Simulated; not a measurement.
# Calculated quadrupolar parameters for CuHgSeBr

The cell is a Materials Project structure (computed, not necessarily an observed phase), atoms as given.

Space group Pmma (No. 51); a = 10.3074, b = 4.3280, c = 9.8233 Å.

```
site  Wyckoff  site symmetry       x       y       z
  Cu       4i            .m.  0.0990  0.0000  0.2176
 Hg5       2f            mm2  0.2500  0.5000  0.7901
 Hg6       2d          .2/m.  0.5000  0.5000  0.5000
  Se       4j            .m.  0.4977  0.5000  0.7594
Br13       2e            mm2  0.7500  0.0000  0.9777
Br15       2e            mm2  0.7500  0.0000  0.5670
```

One atom of each set is listed.

All values are calculated (DFT, PBE, plane waves and PAW, scalar-relativistic, 420 eV cutoff, Γ-centred 3×7×3 k-points, Fermi–Dirac smearing 0.02 eV), not measured.

Conventions: |V_zz| ≥ |V_yy| ≥ |V_xx|, η = (V_xx − V_yy)/V_zz, C_Q = eQV_zz/h. ν_Q = 3|C_Q|/[2I(2I − 1)].

63Cu: I = 3/2, Q = -220.0 mb; Hg-201: I = 3/2, Q = 387.0 mb; Br-79: I = 3/2, Q = 308.7 mb. Quadrupole moments are those of Pyykkö's year-2017 table.

Q: What field gradients does the calculation give at each kind of site?

A: 

```json
{"site": "Cu", "atoms": "4", "first shell": "2 Se at 2.41 Å, 2 Br at 2.47–2.63 Å", "C_Q (MHz)": "-8.63", "η": "0.56", "ν_Q (MHz)": "4.32"}
{"site": "Hg5", "atoms": "2", "first shell": "2 Se at 2.57 Å, angle 167°; also 2 Br at 3.14 Å", "C_Q (MHz)": "-407", "η": "0.11", "ν_Q (MHz)": "203"}
{"site": "Hg6", "atoms": "2", "first shell": "2 Se at 2.55 Å, angle 180°", "C_Q (MHz)": "-451", "η": "0.03", "ν_Q (MHz)": "225"}
{"site": "Br13", "atoms": "2", "first shell": "2 Cu at 2.47 Å, angle 78°; also 2 Hg at 3.14 Å", "C_Q (MHz)": "127", "η": "0.66", "ν_Q (MHz)": "63.5"}
{"site": "Br15", "atoms": "2", "first shell": "2 Cu at 2.63 Å, angle 73°", "C_Q (MHz)": "-110", "η": "0.58", "ν_Q (MHz)": "54.8"}
```

At Hg5 and Hg6 V_zz points along the line of its two bonds (within 2°) in each case. At Br13 V_zz points along the bisector of its two bonds (within 1°). At Br15 V_zz stands upright on the plane of its two bonds (within 1°).

Se has no stable isotope with a ground-state quadrupole moment in the table, so these sites are left out.

Spin–orbit coupling is left out, which by the program's warning shifts gradients at and beside heavy atoms such as Hg by some per cent, and by up to a factor of two. With a gap of 0.5 eV on this mesh, the gradients can still move by some per cent as the k-mesh gets denser.

Hardware: 1 thread of Arm Neoverse V2 (aarch64; 8 cores open to the job, memory cap 3.0 GiB, no GPU), a shared host with a load of 0.4 a core. Wall time 1.7 min, CPU time 1.7 min, peak memory 1.2 GiB.
